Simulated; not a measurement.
In₅AgTe₈, one structure, two calculations

Cell: a computed structure from the Materials Project (it need not be an observed phase), atoms as given.

Space group P-42m (No. 111); a = 6.2882, c = 12.7753 Å.

| site | Wyckoff | site symmetry | x | y | z |
| --- | --- | --- | --- | --- | --- |
| In1 | 4m | 2.. | 0.0000 | 0.5000 | 0.2557 |
| In4 | 1d | -42m | 0.5000 | 0.5000 | 0.0000 |
| Ag | 1c | -42m | 0.0000 | 0.0000 | 0.5000 |
| Te7 | 4n | ..m | 0.7311 | 0.2689 | 0.3859 |
| Te8 | 4n | ..m | 0.2272 | 0.7728 | 0.8862 |

One atom of each set is listed.

First run. All values are calculated (DFT, PBE, plane waves and PAW, scalar-relativistic, 420 eV cutoff, Γ-centred 5×5×3 k-points, Fermi–Dirac smearing 0.02 eV), not measured.

```csv
site,V_zz (10²¹ V/m²),η
In1,-5.92,0.91
In4,1.26,0.00
Ag,-0.81,0.00
Te7,-40.6,0.41
Te8,-23.5,0.40
```

Second run. The same atoms and settings, except that the functional is r2SCAN and the cutoff is 500 eV.

Task: Given the first result, estimate the second.

Result: 

```tsv
site	V_zz	η	change of V_zz
In1	-6.32	0.87	-0.40
In4	1.15	0.00	-0.11
Ag	-0.79	0.00	+0.02
Te7	-40.7	0.42	-0.12
Te8	-23.9	0.40	-0.38
```

The largest change of V_zz is on In1, from -5.92 to -6.32. In per cent, |V_zz| changes by -9 to +7 on In, -2 on Ag, 0 to +2 on Te (all sites that start above 0.5).

Without spin–orbit coupling the gradients at and beside Te can be off by some per cent, at some sites by more.
For the first run: With a gap of 0.4 eV on this mesh, small gradients can still move by 0.1 × 10²¹ V/m² or more as the k-mesh gets denser.
For the second run: With a gap of 0.7 eV on this mesh, small gradients can still move by 0.1 × 10²¹ V/m² or more as the k-mesh gets denser.

Of two timed runs behind this (inputs of 14 atoms), the shorter needed 2.6 min of wall time and the longer 4.4 min, on one thread of Arm Neoverse V1. Launch command: `dft run input.yaml --threads 1 --pin off --max-ram 2560MiB --backend cpu --events-out ev --progress --plain --runs-dir out`. The hosts were shared, and the program was a development build.
